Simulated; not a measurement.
**Structures of Zr$_{3}$S: which is lowest?**

Plane-wave DFT with scalar-relativistic PAW potentials, cutoff 420 eV, Γ-centred meshes chosen by cell and gap, Gaussian smearing with energies taken to zero width. Every cell was relaxed (cell and atoms) in a run of its own, within the symmetry of its start. Functional: PBEsol.

Relaxed structures (starts from databases or built by putting these elements on another compound's sites):
A. R-3c, 8 atoms in the computed cell, a = 5.841 Å, c = 17.124 Å; sites (symmetry × multiplicity) Zr .2 × 18, S -3. × 6; start: built
B. P6_322, 8 atoms in the computed cell, a = 5.843 Å, c = 5.700 Å; sites (symmetry × multiplicity) Zr .2. × 6, S 3.2 × 2; start: built

Rank them by energy. Could pressure change the order?

| structure | group | E − E(lowest) (meV/atom) | V (Å³/atom) | gap on mesh (eV) |
| --- | --- | --- | --- | --- |
| B | P6_322 | 0.0 | 21.07 | 0.00 |
| A | R-3c | 9.6 | 21.08 | 0.00 |

B is lowest, 10 meV/atom under A. The two lowest differ in volume by under 3 %, too little for a first-order estimate of what pressure does to that pair (other pairs aren't weighed here); with rigid cells even 3 % in favour of the higher one would need about 2 GPa. Other structures may lie lower than all of these, and vibrations aren't counted.

Of two timed runs behind this (PBEsol cell relaxation; inputs of 8 atoms), the shorter needed 6.7 s of wall time and the longer 23 s, on 2 to 4 threads of Intel Xeon Platinum 8259CL (Skylake/Cascade Lake) or virtual AMD Turin (Zen 5). The hosts were shared with other jobs. The program was a development build.
